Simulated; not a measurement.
Here is a calculation.

Contents of input.yaml:

```yaml
crystal:
  lattice:
    - [3.18, 0.0, 0.0]
    - [0.0, 3.18, 0.0]
    - [0.0, 0.0, 3.18]
  atoms:
    - { symbol: Pd, position: [0.0, 0.0, 0.0] }
    - { symbol: Ti, position: [0.5, 0.5, 0.5] }
hamiltonian:
  xc: pbe
  pseudopotentials: { kind: paw }
kpoints:
  mp_grid: { grid: [8, 8, 8] }
scf:
  occupations: { method: gaussian, width: 0.028 }
output:
  forces: true
  stress: true
  eigenvalues: true
```

Potentials or basis: built-in PAW.

Launch:

```console
$ dft run input.yaml --threads 2 --pin off --max-ram 5632MiB --backend cpu --events-out ev --progress --plain --runs-dir out
```

Question: Estimate the band gap on the k mesh.

Answer: None (metal or under the smearing width).

Question: What does it give for the pressure?

Answer: -0.4 GPa.

Cost: the PBE single point behind this (2 atoms in its input) took 0.29 s of wall time on 2 threads of AMD EPYC 9R45 (Zen 5), with a peak memory of 0.37 GiB. The host was shared, and the program was a development build.
